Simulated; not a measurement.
Ba2N:

```xyz
3
Lattice="2.0145 1.1631 7.4750 -2.0145 1.1631 7.4750 0.0000 -2.3261 7.4750" Properties=species:S:1:pos:R:3 pbc="T T T"
Ba    0.0000    0.0000   16.4494
Ba    0.0000    0.0000    5.9756
N     0.0000    0.0000    0.0000
```

- Program: an electronic-structure code
- Task: relaxation of cell and atoms
- Functional: PBEsol
- Potentials or basis: built-in PAW
- Cutoff: 420 eV (not typed: the program's choice for these potentials)
- k mesh: 8 × 8 × 8
- Occupations: fermi-dirac, width 0.05 eV
- Spin: no spin polarisation

At the start: volume 35.03 Å³/atom.

**Question.** How do energy, volume and symmetry change on relaxing?

**Answer.** It ends after 5 steps and the volume is 33.37 Å³/atom (-4.7 %); space group R-3m (No. 166, to 0.05 Å).

Step by step:
| step | energy change (eV) | largest force (eV/Å) | volume (Å³) |
| --- | --- | --- | --- |
| 1 | 0.0000 | 0.3481 | 105.08 |
| 2 | -0.0391 | 0.0352 | 100.86 |
| 3 | -0.0431 | 0.0024 | 99.77 |
| 4 | -0.0431 | 0.0029 | 100.12 |
| 5 | -0.0410 | 0.0027 | 100.12 |

Final structure:
```yaml
crystal:
  lattice:
    - [1.96469, 1.13431, 7.48785]
    - [-1.96469, 1.13431, 7.48785]
    - [0.00000, -2.26862, 7.48785]
  atoms:
    - { symbol: Ba, position: [0.73244, 0.73244, 0.73244] }
    - { symbol: Ba, position: [0.26756, 0.26756, 0.26756] }
    - { symbol: N, position: [0.00000, 0.00000, 0.00000] }
```

Caveat: the plane-wave basis is chosen anew once the cell has moved, so the energies of steps on either side of that aren't comparable; the PAW data sets come from PBE, with cores solved anew for the run's functional, which leaves a small shift of forces and pressure.

Timing: the PBEsol cell relaxation behind this (3 atoms in its input) took 27 s (wall time) on 2 threads of Intel Xeon Platinum 8375C (Ice Lake), with a peak memory of 0.49 GiB. The command was `dft run input.yaml --threads 2 --pin off --max-ram 5632MiB --backend cpu --events-out ev --progress --plain --runs-dir out`. The host was shared, and the program was a development build.
